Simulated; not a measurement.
# Ta2C (P-3m1): settings compared

Aim: see how the results for Ta2C move with the level of theory and the settings. Levels: PBE+D4+U, HSE03. Tasks: electrostatic potential, single point.

Program: an electronic-structure code. These are calculated values, not measurements. Logs are shortened: lines on timing, memory, paths and dates and some standing lists are left out, and cuts for length are marked.

### 1 The structure

Symmetry: P-3m1, No. 164, trigonal system. Conventional cell: a = 3.106 Å, b = 3.106 Å, c = 4.946 Å, α = 90.00°, β = 90.00°, γ = 120.00°. Ta (site symmetry 3m) is surrounded by 3 C at 2.18 Å. C (site symmetry -3m) has 6 Ta at 2.18 Å as nearest neighbours.

### 2 Electrostatic potential, PBE+D4+U, spin-orbit coupling, no magnetisation (volume scaled by 1.25)

The input, input.yaml:

```yaml
crystal:
  lattice:
    - [3.3457293519, 0.0, 0.0]
    - [-1.6728646759, 2.8974866129, 0.0]
    - [0.0, 0.0, 5.3283478754]
  atoms:
    - { symbol: Ta, position_ang: [1.672864676, 0.965828871, 3.985550927] }
    - { symbol: Ta, position_ang: [0.0, 1.931657742, 1.342796948] }
    - { symbol: C, position_ang: [0.0, 0.0, 0.0] }
hamiltonian:
  xc: pbe
  pseudopotentials: { kind: nc_fr, accuracy: standard }
  dispersion: d4
  hubbard: { sites: [{ species: Ta, l: d, u_eff: 7.0 }] }
magnetization:
  noncollinear: true
  spin_orbit: true
kpoints:
  mp_grid: { grid: [10, 10, 6] }
scf:
  occupations: { method: methfessel_paxton, width: 0.1 }
output:
  forces: true
  stress: true
  eigenvalues: true
  write_density: true
  write_potential: true
  elf: true
  volumetric_format: npy
```

Potentials or basis: PseudoDojo standard (PBE files).

On the command line:

```
> dft run input.yaml --threads 2 --pin off --max-ram 5120MiB --backend cpu --events-out ev --progress --plain --runs-dir out
```

What it wrote:

```text
Warning: RAYON_NUM_THREADS=2 ignored (pool sized by the plan → 2); use --threads N
Engine: dft, aarch64-unknown-linux-gnu
Pseudopotentials: kind: nc_fr
Pseudopotential: Ta, nc_fr, valence charge 13, recommended cutoff 789.130201 eV (normal), Ta.nc_fr.paw (PseudoDojo's, or run here from an input of PseudoDojo's; its table is named by hamiltonian.pseudopotentials.accuracy)
Pseudopotential: C, nc_fr, valence charge 4, recommended cutoff 1115.666836 eV (normal), C.nc_fr.paw (PseudoDojo's, or run here from an input of PseudoDojo's; its table is named by hamiltonian.pseudopotentials.accuracy)
Functional definition: PBE
  parameter kappa = 0.804
  parameter beta = 0.06672455060314922
  exchange = pbe_x(kappa = kappa, mu = beta*pi^2/3)
  correlation = pbe_c(beta = beta)
non-collinear run that drives no moment, with spin-orbit: no starting moment large enough to seed its density (crystal.atoms[].spin), no starting occupations that ask for one, no magnetisation constraint and no magnetic field, so the semilocal B_xc is pinned to zero
Crystal: 3 atoms, lattice volume = 51.654 Å³
Basis set: ecut = 1115.666836 eV, 4355 PW (Γ), exchange–correlation on 80×80×120 points (8 copies of the dense FFT grid, shifted against one another)
Bands: 38, of which v1, the nominal top of the filled ones, is band 30 counted from 1 (29 counted from 0)
Symmetry: 12 space group operations + 12 with time reversal
Magnetic group: BNS 164.86 (UNI 1316), of the structure as read, at distance tolerance 3.7e-5 Å
k-points: 72 of 600
Projection manifold: j_resolved (fully-relativistic pseudo-atomic orbitals)
Non-local potential: Ta, projectors of the file, l = 0: 2, l = 1: 4, l = 2: 4, l = 3: 4
Non-local potential: C, projectors of the file, l = 0: 2, l = 1: 4
Initial density: superposition of atomic densities (chi_scale 0.1, normalization cell, long waves kept (reshape's long-wave potential 0.05 eV rms))
Initial wavefunctions: pseudopotential atomic-orbital guess
Functional: x = pbe(κ = 0.804, μ = 0.2195149727645171), c = pbe(β = 0.06672455060314922)
SCF iter   1: F=—  HF=-3700.435690 eV  |F-HF|=—  |Δ(HF+E_count)|=         —  Δρ=8.60e-2  dr2=5.97e0  dr2_m=0.00e0 (ungated)  ethr=3.10e-3  |M|=0.00e0 ∫|m|=0.00e0 μB  |m|>n=0.0e0 m-floor=0.0e0 τ_xc=0.0e0  β_m=0.30  ⟨swp⟩=6.3  Hψ=13348  notcnv=0
preconditioner: auto → Resta (q_TF=auto, 2.492 Å⁻¹)  ε∞=8.6  [insulator: Δε(μ)=0.116 eV  Ē_g=7.015 eV  σ=0.100 eV  W_gap=0.74  n_scr=22 (ndim 8)  ℏωp=19.3 eV  f_vac=0.000  D(μ)=0.93/eV (n_scr^D=2)  ε∞_Penn≈8.6]
spin=Noncollinear: Resta preconditioning applied to the charge; magnetization (m_x, m_y, m_z) channels mix plain (no charge-response kernel on spin).
SCF iter   2: F=—  HF=-3699.454455 eV  |F-HF|=—  |Δ(HF+E_count)|=   9.81e-1  S|Δr|=    0.00e0  Δρ=4.69e-2  dr2=1.64e0  dr2_m=0.00e0 (ungated)  ethr=3.10e-3  |M|=0.00e0 ∫|m|=0.00e0 μB  |m|>n=0.0e0 m-floor=0.0e0 τ_xc=0.0e0  β_m=0.48  ⟨swp⟩=3.3  Hψ=5129  notcnv=0  defer=212
preconditioner: auto → Kerker (q_TF=auto, 2.492 Å⁻¹)  [metal: Δε(μ)=0.015 eV  Ē_g=6.617 eV  σ=0.100 eV  W_gap=0.13  n_scr=22 (ndim 8)  ℏωp=19.3 eV  f_vac=0.000  D(μ)=1.14/eV (n_scr^D=2)]
spin=Noncollinear: Kerker preconditioning applied to the charge; magnetization (m_x, m_y, m_z) channels mix plain (no charge-response kernel on spin).
SCF iter   3: F=—  HF=-3699.486415 eV  |F-HF|=—  |Δ(HF+E_count)|=   3.20e-2  S|Δr|=    0.00e0  Δρ=1.88e-2  dr2=2.10e-1  dr2_m=0.00e0 (ungated)  ethr=3.10e-3  |M|=0.00e0 ∫|m|=0.00e0 μB  |m|>n=0.0e0 m-floor=0.0e0 τ_xc=0.0e0  β_m=0.74  ⟨swp⟩=4.1  Hψ=4805  notcnv=0  defer=212
SCF iter   4: F=—  HF=-3700.060893 eV  |F-HF|=—  |Δ(HF+E_count)|=   5.74e-1  S|Δr|=    0.00e0  Δρ=7.59e-3  dr2=4.13e-2  dr2_m=0.00e0 (ungated)  ethr=7.02e-4  |M|=0.00e0 ∫|m|=0.00e0 μB  |m|>n=0.0e0 m-floor=0.0e0 τ_xc=0.0e0  β_m=0.87  ⟨swp⟩=4.1  Hψ=5205  notcnv=0  defer=224
SCF iter   5: F=—  HF=-3700.329866 eV  |F-HF|=—  |Δ(HF+E_count)|=   2.69e-1  S|Δr|=    0.00e0  Δρ=5.38e-3  dr2=1.90e-2  dr2_m=0.00e0 (ungated)  ethr=1.38e-4  |M|=0.00e0 ∫|m|=0.00e0 μB  |m|>n=0.0e0 m-floor=0.0e0 τ_xc=0.0e0  β_m=0.93  ⟨swp⟩=5.0  Hψ=7546  notcnv=0  defer=230
SCF iter   6: F=—  HF=-3700.331326 eV  |F-HF|=—  |Δ(HF+E_count)|=   1.46e-3  S|Δr|=    0.00e0  Δρ=1.41e-3  dr2=1.18e-3  dr2_m=0.00e0 (ungated)  ethr=6.34e-5  |M|=0.00e0 ∫|m|=0.00e0 μB  |m|>n=0.0e0 m-floor=0.0e0 τ_xc=0.0e0  β_m=0.97  ⟨swp⟩=2.2  Hψ=4104  notcnv=0  defer=220
SCF iter   7: F=—  HF=-3700.333749 eV  |F-HF|=—  |Δ(HF+E_count)|=   2.42e-3  S|Δr|=    0.00e0  Δρ=3.45e-4  dr2=6.52e-5  dr2_m=0.00e0 (ungated)  ethr=3.92e-6  |M|=0.00e0 ∫|m|=0.00e0 μB  |m|>n=0.0e0 m-floor=0.0e0 τ_xc=0.0e0  β_m=0.98  ⟨swp⟩=3.5  Hψ=5549  notcnv=0  defer=220
SCF iter   8: F=—  HF=-3700.334575 eV  |F-HF|=—  |Δ(HF+E_count)|=   8.26e-4  S|Δr|=    0.00e0  Δρ=1.90e-4  dr2=1.08e-5  dr2_m=0.00e0 (ungated)  ethr=2.17e-7  |M|=0.00e0 ∫|m|=0.00e0 μB  |m|>n=0.0e0 m-floor=0.0e0 τ_xc=0.0e0  β_m=0.99  ⟨swp⟩=3.7  Hψ=6102  notcnv=0  defer=222
SCF iter   9: F=—  HF=-3700.335026 eV  |F-HF|=—  |Δ(HF+E_count)|=   4.51e-4  S|Δr|=    0.00e0  Δρ=1.32e-4  dr2=7.59e-6  dr2_m=0.00e0 (ungated)  ethr=3.60e-8  |M|=0.00e0 ∫|m|=0.00e0 μB  |m|>n=0.0e0 m-floor=0.0e0 τ_xc=0.0e0  β_m=1.00  ⟨swp⟩=4.6  Hψ=7381  notcnv=0  defer=222
SCF iter  10: F=—  HF=-3700.335052 eV  |F-HF|=—  |Δ(HF+E_count)|=   2.57e-5  S|Δr|=    0.00e0  Δρ=5.31e-5  dr2=1.98e-6  dr2_m=0.00e0 (ungated)  ethr=2.53e-8  |M|=0.00e0 ∫|m|=0.00e0 μB  |m|>n=0.0e0 m-floor=0.0e0 τ_xc=0.0e0  β_m=1.00  ⟨swp⟩=4.0  Hψ=5884  notcnv=0  defer=222
SCF iter  11: F=—  HF=-3700.335059 eV  |F-HF|=—  |Δ(HF+E_count)|=   7.07e-6  S|Δr|=    0.00e0  Δρ=1.57e-5  dr2=1.00e-7  dr2_m=0.00e0 (ungated)  ethr=3.33e-10  |M|=0.00e0 ∫|m|=0.00e0 μB  |m|>n=0.0e0 m-floor=0.0e0 τ_xc=0.0e0  β_m=1.00  ⟨swp⟩=21.3  Hψ=32827  notcnv=0
SCF iter  12: F=-3700.335060 eV  HF=-3700.335060 eV  |F-HF|=4.88e-8  |Δ(HF+E_count)|=   9.55e-7  S|Δr|=    0.00e0  Δρ=8.11e-6  dr2=1.92e-8  dr2_m=0.00e0 (ungated)  ethr=3.33e-10  |M|=0.00e0 ∫|m|=0.00e0 μB  |m|>n=0.0e0 m-floor=0.0e0 τ_xc=0.0e0  ⟨swp⟩=12.1  Hψ=21974  notcnv=0
SCF 1 converged in 12 iterations: F = -3700.335060 eV  dr2 = 1.92e-8
SCF converged after 12 iterations
Stability not checked: this state was not tested for a lower state beside it, because cold or Methfessel-Paxton smearing, or corrected tetrahedra, fill the levels in a way that the test cannot read (fill_not_monotonic; see scf.lower_state_search)
Magnetization: |M| = 0.0000 μB,  M = (+0.0000, +0.0000, +0.0000) μB
Absolute magnetization: 0.0000 μB (∫|m|)
  site 0: m = (+0.0000, +0.0000, +0.0000) μB, |m| = 0.0000 μB  (R = 0.97 Å)
  site 1: m = (+0.0000, +0.0000, +0.0000) μB, |m| = 0.0000 μB  (R = 0.97 Å)
  site 2: m = (+0.0000, +0.0000, +0.0000) μB, |m| = 0.0000 μB  (R = 0.97 Å)
Free energy (F): -3700.335060 eV
Harris-Foulkes:  -3700.335060 eV  (|F-HF|=4.88e-8)
Internal energy: -3700.335060 eV  (E = F + TS)
E sigma→0 (E₀):  -3700.335060 eV
Fermi energy:    15.077092 eV
Step filling:    the computed levels leave a gap of 1.8358 eV = 18.4 smearing widths at the electron count; against every level under it full and every level over it empty, smearing changes F+E_penalty+E_count by +8.36e-38 meV and its σ→0 estimate by -3.46e-36 meV
--- Per-component energies (eV) ---
  E_band       = -317.204379
  E_kinetic    = 1032.580965
  E_local      = -2002.588424  (includes V_loc(G=0)·N_el)
  E_nonlocal   = 240.645041
  E_hartree    = 511.374206
  E_xc         = -859.526206
  E_vxc        = -610.223631  (∫ρ·V_xc dr)
  E_hubbard    = 12.524054  (on-site DFT+U / exact-exchange correction)
  E_vhub       = -0.366707  (the Hubbard potential's part of the band-sum identity)
  E_ewald      = -2634.641516
  E_disp       = -0.703181  (pairwise vdW)
  E_smearing   = 0.000000  (= −TS)
  E_closure    = 0.000000  (closes the sum)
  Σ components = -3700.335060   (vs F -3700.335060, Δ=0.00e0)
--- Hubbard shell moments (per corrected site; Tr N, ν in electrons; μ in μ_B) ---
  shell 0: Tr N=3.6307  μ_S=(+0.0000, -0.0000, +0.0000)  μ_L=(+0.0000, -0.0000, +0.0000)  μ=(+0.0000, -0.0000, +0.0000)  ν=0.5371 (axis n/a)
  shell 1: Tr N=3.6307  μ_S=(+0.0000, -0.0000, +0.0000)  μ_L=(-0.0000, -0.0000, +0.0000)  μ=(+0.0000, -0.0000, +0.0000)  ν=0.5371 (axis n/a)
--- Forces (eV/Å), atoms counted from 1 ---
  atom   1  Ta     0.00000000    -0.00000000     1.43199806
  atom   2  Ta    -0.00000000     0.00000000    -1.43199806
  atom   3  C     -0.00000000    -0.00000000     0.00000000
  max |Σ_I F_I| component: 9.25e-18 eV/Å
--- Stress (GPa, compression-positive) ---
      -18.817666       0.000000       0.000000
       -0.000000     -18.817666      -0.000000
        0.000000      -0.000000     -25.886692
  P = ⅓ Tr σ = -21.1740 GPa (-211.740 kbar)
--- Band table (eV; the first three rows and the last of 72) ---
  k-point 0: bands = ["-53.8011", "-53.8011", "-53.7595", "-53.7595", "-26.6518", "-26.6518", "-26.5609", "-26.5609", "-18.0172", "-18.0172", "-17.8594", "-17.8594", "-17.7937", "-17.7937", "-17.6610", "-17.6610", "2.5006", "2.5006", "8.7502", "8.7502", "10.9797", "10.9797", "11.3340", "11.3340", "12.1247", "12.1247", "13.1765", "13.1765", "14.0201", "14.0201", "16.3760", "16.3760", "16.9745", "16.9745", "17.3728", "17.3728", "17.5120", "17.5120"]
  k-point 1: bands = ["-53.7995", "-53.7995", "-53.7636", "-53.7636", "-26.6458", "-26.6458", "-26.5672", "-26.5672", "-17.9941", "-17.9941", "-17.8550", "-17.8550", "-17.7980", "-17.7980", "-17.6854", "-17.6854", "2.5692", "2.5692", "8.4253", "8.4253", "11.2590", "11.2590", "11.2871", "11.2871", "12.1195", "12.1195", "13.2198", "13.2198", "14.0688", "14.0688", "16.4253", "16.4253", "17.1984", "17.1984", "17.2533", "17.2533", "17.3506", "17.3506"]
  k-point 2: bands = ["-53.7945", "-53.7945", "-53.7738", "-53.7738", "-26.6295", "-26.6295", "-26.5841", "-26.5841", "-17.9306", "-17.9306", "-17.8429", "-17.8429", "-17.8096", "-17.8096", "-17.7516", "-17.7516", "2.7169", "2.7169", "7.8974", "7.8974", "11.2005", "11.2005", "11.5392", "11.5392", "12.3359", "12.3359", "13.2453", "13.2453", "14.1413", "14.1413", "16.6418", "16.6418", "16.8966", "16.8966", "17.4064", "17.4064", "17.6073", "17.6073"]
  k-point 71: bands = ["-53.7730", "-53.7730", "-53.7650", "-53.7650", "-26.6563", "-26.6563", "-26.6550", "-26.6550", "-18.1048", "-18.1048", "-18.0618", "-18.0618", "-17.8620", "-17.8620", "-17.8118", "-17.8118", "4.1963", "4.1963", "9.5210", "9.5210", "10.0782", "10.0782", "11.2476", "11.2476", "12.8436", "12.8436", "13.4920", "13.4920", "13.8165", "13.8165", "16.5499", "16.5499", "17.0789", "17.0789", "17.8894", "17.8894", "18.3886", "18.3886"]
Occupation matrices written to <dir>
```

It took 2.8 min on 2 threads of Arm Neoverse V2, shared host; peak memory 1.9 GiB.

Results:

```yaml
Free_energy: -3700.3351 eV
Pressure: -21.2 GPa
Largest_force: 1.432 eV/Å
Band_gap_on_the_k_mesh: 1.84 eV, indirect (least direct gap 2.30 eV)
```

Forces on the atoms (eV/Å):
```
Ta   0.000  0.000  1.432
Ta   0.000  0.000 -1.432
C    0.000  0.000  0.000
```

Levels at points of the mesh, in eV from the valence-band top:
```tsv
k point	band 27	band 28	band 29	band 30	band 31	band 32	band 33	band 34
(0.00, 0.00, 0.00)	-0.99	-0.99	-0.15	-0.15	2.21	2.21	2.81	2.81
(0.00, 0.00, -0.50)	-0.96	-0.96	0.00	0.00	2.38	2.38	2.93	2.93
(0.00, -0.50, 0.00)	-0.99	-0.99	-0.26	-0.26	2.66	2.66	3.88	3.88
(0.00, -0.50, -0.50)	-1.06	-1.06	-1.06	-1.06	2.14	2.14	2.58	2.58
```

Caveat: the U is typed as a test and isn't derived for this compound. A k mesh can miss the band edges.

### 3 Single point, HSE03

The input, input.yaml:

```yaml
crystal:
  lattice:
    - [3.1059, 0.0, 0.0]
    - [-1.55295, 2.6897883016, 0.0]
    - [0.0, 0.0, 4.9464]
  atoms:
    - { symbol: Ta, position: [0.6666666667, 0.3333333333, 0.74799] }
    - { symbol: Ta, position: [0.3333333333, 0.6666666667, 0.25201] }
    - { symbol: C, position: [0.0, 0.0, 0.0] }
hamiltonian:
  xc: { exchange: pbe, correlation: pbe, exx: { coeff: 0.25, omega: 0.3 } }
  pseudopotentials: { kind: nc, accuracy: standard, xc_functional: pbesol }
kpoints:
  mp_grid: { grid: [5, 5, 3] }
scf:
  occupations: { method: methfessel_paxton, width: 0.1 }
output:
  forces: true
  stress: true
  eigenvalues: true
```

Potentials or basis: PseudoDojo standard (PBEsol files).

On the command line:

```
> dft run input.yaml --threads 2 --pin off --max-ram 5120MiB --backend cpu --events-out ev --progress --plain --runs-dir out
```

It took 40 s on 2 threads of Arm Neoverse V2, shared host; peak memory 1.6 GiB.

It converged, with:

```
Free energy            : -3616.9032 eV
Pressure               : 0.9 GPa
Largest force          : 0.363 eV/Å
Band gap on the k mesh : none (metal or under the smearing width)
```

Forces in eV/Å, atoms in the order of the input:
```
Ta   0.000  0.000 -0.363
Ta   0.000  0.000  0.363
C    0.000  0.000  0.000
```

Stress tensor (GPa, compression positive):
```
1.11 0.00 0.00
0.00 1.11 0.00
0.00 0.00 0.35
```

Levels at points of the mesh, in eV from the Fermi level:
```csv
k point,band 11,band 12,band 13,band 14,band 15,band 16,band 17,band 18,band 19
"(0.00, 0.00, 0.00)",-4.27,-4.27,-3.84,0.02,0.61,0.61,1.31,1.31,2.72
```

Caveat: the k mesh is coarse (spacing up to 0.47 Å⁻¹), so the values aren't converged, least of all with exact exchange; the potentials were made for another functional, which shifts forces and pressure; the thresholds are loose for stress. The run has no spin-orbit coupling, so splittings on Ta are missing.

### 4 Electrostatic potential, PBE+D4+U, spin-orbit coupling, no magnetisation (volume scaled by 1.25)

The input, input.yaml:

```yaml
crystal:
  lattice:
    - [3.3457293519, 0.0, 0.0]
    - [-1.6728646759, 2.8974866129, 0.0]
    - [0.0, 0.0, 5.3283478754]
  atoms:
    - { symbol: Ta, position: [0.6666666667, 0.3333333333, 0.74799] }
    - { symbol: Ta, position: [0.3333333333, 0.6666666667, 0.25201] }
    - { symbol: C, position: [0.0, 0.0, 0.0] }
hamiltonian:
  xc: pbe
  pseudopotentials: { kind: nc_fr, accuracy: standard }
  dispersion: d4
  hubbard: { sites: [{ species: Ta, l: d, u_eff: 7.0 }] }
magnetization:
  noncollinear: true
  spin_orbit: true
kpoints:
  mp_grid: { grid: [10, 10, 6] }
scf:
  occupations: { method: methfessel_paxton, width: 0.1 }
output:
  forces: true
  stress: true
  eigenvalues: true
  write_density: true
  write_potential: true
  elf: true
  volumetric_format: npy
```

Potentials or basis: PseudoDojo standard (PBE files).

On the command line:

```
> dft run input.yaml --threads 2 --pin off --max-ram 5120MiB --backend cpu --events-out ev --progress --plain --runs-dir out
```

Run time: 2.7 min. Hardware: 2 threads of Arm Neoverse V2, shared host; peak memory 1.9 GiB.

Results (log left out):

| Item | Value |
| --- | --- |
| Free energy | -3700.3351 eV |
| Pressure | -21.2 GPa |
| Largest force | 1.432 eV/Å |
| Band gap on the k mesh | 1.84 eV, indirect (least direct gap 2.30 eV) |

Forces on the atoms (eV/Å):
```
Ta   0.000  0.000  1.432
Ta   0.000  0.000 -1.432
C    0.000  0.000  0.000
```

Stress tensor (GPa, compression positive):
```
-18.82   0.00   0.00
  0.00 -18.82   0.00
  0.00   0.00 -25.89
```

Levels at points of the mesh, in eV from the valence-band top:
| k point | band 26 | band 27 | band 28 | band 29 | band 30 | band 31 | band 32 | band 33 | band 34 | band 35 |
| --- | --- | --- | --- | --- | --- | --- | --- | --- | --- | --- |
| (0.00, 0.00, 0.00) | -2.04 | -0.99 | -0.99 | -0.15 | -0.15 | 2.21 | 2.21 | 2.81 | 2.81 | 3.21 |
| (0.00, 0.00, -0.50) | -1.57 | -0.96 | -0.96 | 0.00 | 0.00 | 2.38 | 2.38 | 2.93 | 2.93 | 3.08 |
| (0.00, -0.50, 0.00) | -2.02 | -0.99 | -0.99 | -0.26 | -0.26 | 2.66 | 2.66 | 3.88 | 3.88 | 4.18 |
| (0.00, -0.50, -0.50) | -1.43 | -1.06 | -1.06 | -1.06 | -1.06 | 2.14 | 2.14 | 2.58 | 2.58 | 4.23 |

Caveat: the U is typed as a test and isn't derived for this compound. A k mesh can miss the band edges.
